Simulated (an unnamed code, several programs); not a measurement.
Na₃YCl₆ (R-3) from a database structure, relaxed with r2SCAN in the unnamed code (plane waves, PAW): space group R-3 (No. 148), trigonal; conventional cell a = 7.004 Å, c = 18.751 Å, 26.55 Å³ an atom. Na is surrounded by 6 Cl at 2.74–2.95 Å; Na is surrounded by 6 Cl at 2.80 Å; Y is surrounded by 6 Cl at 2.64 Å; Cl is surrounded by 1 Y at 2.64 Å and 3 Na at 2.74–2.95 Å. The cell was then scaled with its shape and fractional coordinates held, which makes it stiffer than a relaxed compression. Spin-unpolarised throughout; all numbers are computed.

```
V (Å³/atom)  E (meV/atom)
     24.962         11.44
     25.758          2.69
     26.555          0.00
     28.148          9.27
```

Q: Pass a cubic E = c₀ + c₁u + c₂u² + c₃u³, with u = V − 26.356 Å³, through these points.

A: c₀ = 0.15, c₁ = -1.596, c₂ = 4.256, c₃ = -0.2934 (meV and Å³).

Q: Where is the minimum, and what bulk modulus follows?

A: dE/du = 0 at u = +0.191, so V₀ = 26.55 Å³. B = V₀ d²E/dV² = 26.55 × (2c₂ + 6c₃u) = 26.55 × 8.175 = 217 meV/Å³, and 1 meV/Å³ is 0.16022 GPa: 35 GPa. A third-order Birch-Murnaghan fit to all five points gives 26.55 Å³ and 34 GPa.

Q: Predict the energy and the pressure at the withheld volume, 27.351 Å³.

A: With u = +0.995: E ≈ 2.49 meV and P = −dE/dV ≈ -0.96 GPa. The run gives 2.45 meV and, from its stress, -0.96 GPa.

Run times: 5 of the runs behind this (r2SCAN single point; inputs of 10 atoms) needed 23 to 28 s of wall time each (median 28 s), on 2 threads of Arm Neoverse N1. Launch command: `dft run input.yaml --threads 2 --pin off --max-ram 3686MiB --backend cpu --events-out ev --progress --plain --runs-dir out`. The hosts were shared, and the unnamed code was a development build.
